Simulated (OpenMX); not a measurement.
## TiSi in OpenMX: the effect of volume scale

Crystal: TiSi.

```
Ti Si
1.0
     3.64047    0.00000    0.00000
     0.00000    1.73133    2.05023
     0.00000   -1.73133    2.05023
Ti Si
1 1
Cartesian
  0.0000 0.0000 0.1838
  1.8202 0.0000 2.2826
```

The cell comes from a database or a generator and needn't be the stable form of this composition.

Alike in all runs:

```yaml
Program: OpenMX 3.8.5
Task: single point
Functional: PBE
Potentials_or_basis: OpenMX 2013 PBE set, Ti7.0-s3p2d2, Si7.0-s2p2d1, grid cutoff 400 Ry
k_mesh: 5 × 7 × 7
Occupations: fermi-dirac, width 0.05 eV
Spin: no spin polarisation
```

One run gave: pressure 0.9 GPa; largest force 0.06 eV/Å. Which volume scale did it use?
A. 1.04
B. 0.96
C. 0.88
D. 1
E. 1.08

D.

```tsv
volume scale	pressure (GPa)	largest force (eV/Å)
0.88	24.2	0.11
0.92	14.8	0.09
0.96	7.2	0.08
1	0.9	0.06
1.04	-4.2	0.04
1.08	-8.4	0.03
```

Caveats: the basis of atomic orbitals isn't converged, which shifts pressures, moduli and gaps.

Timing: 6 timed runs behind this (PBE single point; inputs of 2 atoms) took 59 to 78 s of wall time each (median 65 s), on one thread of Arm Neoverse V2. Launch command: `openmx TiSi.dat -nt 1 > TiSi.std`. The hosts were shared, so the times are rough.
